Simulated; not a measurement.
Levels of theory for CsAgCl2 (Cmcm)

All numbers come from a plane-wave code. (Simulation; no magnetic order is allowed.)

CsAgCl2 (started from an entry of an open crystallographic database), relaxed with r2SCAN. Space group Cmcm (No. 63), orthorhombic; conventional cell a = 4.417 Å, b = 19.283 Å, c = 5.650 Å, 30.07 Å³ an atom. Cs is surrounded by 8 Cl at 3.50–3.69 Å; Ag is surrounded by 5 Cl at 2.53–2.86 Å; Cl is surrounded by 4 Ag at 2.63–2.86 Å and 2 Cs at 3.50 Å; Cl is surrounded by 1 Ag at 2.53 Å and 6 Cs at 3.60–3.69 Å.

```
Cs Ag Cl
1.0
     2.20835   -9.64157    0.00000
     2.20835    9.64157    0.00000
     0.00000    0.00000    5.64958
Cs Ag Cl
2 2 4
Cartesian
  2.2083 1.6242 1.4124
  2.2083 -1.6242 4.2372
  2.2083 5.7730 1.4124
  2.2083 -5.7730 4.2372
  2.2083 -5.3050 1.4124
  2.2083 5.3050 4.2372
  2.2083 8.3076 1.4124
  2.2083 -8.3076 4.2372
```

On this one geometry the levels give:
```json
{"level": "PBE", "k mesh": "6×6×4", "gap (eV)": "2.32", "kind": "indirect", "edges": "Z–A₀ (0.90) → Γ", "least direct gap (eV)": "2.70"}
{"level": "PBE+SOC", "k mesh": "6×6×4", "gap (eV)": "2.29", "kind": "indirect", "edges": "(0.229, 0.240, -1/2) → Γ", "least direct gap (eV)": "2.63"}
{"level": "r2SCAN", "k mesh": "6×6×4", "gap (eV)": "2.85", "kind": "indirect", "edges": "(0.229, 0.240, -1/2) → Γ", "least direct gap (eV)": "3.23"}
{"level": "HSE06", "k mesh": "4×4×4", "gap (eV)": "3.77", "kind": "indirect", "edges": "(0.229, 0.240, -1/2) → Γ", "least direct gap (eV)": "4.18"}
{"level": "PBE0", "k mesh": "4×4×4", "gap (eV)": "4.49", "kind": "indirect", "edges": "(0.229, 0.240, -1/2) → Γ", "least direct gap (eV)": "4.90"}
```
PBE: smearing of 0.02 eV; the others have fixed occupations.
Wave cutoffs: 420 eV, 500 eV (r2SCAN).
Points off the special ones are mesh points or PBE's searched band edges, reused at the other levels.

HSE06 gives an indirect gap of 3.77 eV, from k = (0.229, 0.240, -1/2) to Γ; the least direct gap is 4.18 eV at Γ. Spin-orbit coupling changes the PBE gap by -0.02 eV, to 2.29 eV.

r2SCAN covers 37 % of the step from PBE to HSE06. For gaps to 0.1 eV, spin-orbit coupling (up to 0.07 eV here) is at the margin. All these functionals give a gap of the same kind, indirect.

Only the levels marked +SOC include spin-orbit coupling.

Coordinates of k points refer to the reciprocal vectors of the primitive cell of the runs.

The meshes of the hybrids are coarse, so their gaps aren't converged to the digits shown.

Run times: 7 timed runs behind this (inputs of 8 atoms) took 21 s to 2.8 min of wall time each (median 54 s), on 2 threads of AMD EPYC 7R13 (Zen 3), plus one NVIDIA H100 GPU for 3 of the runs. For example: PBE band structure, 21 s on 2 threads; r2SCAN single point, 24 s on 2 threads; PBE relaxation, 54 s on 2 threads; PBE0 single point, 1.8 min on one NVIDIA H100 GPU, with 2 threads; r2SCAN relaxation, 1.9 min on 2 threads; HSE06 single point, 2.8 min on one NVIDIA H100 GPU, with 2 threads. Each time covers all that its run computed. The hosts were shared with other jobs. The program was a development build.
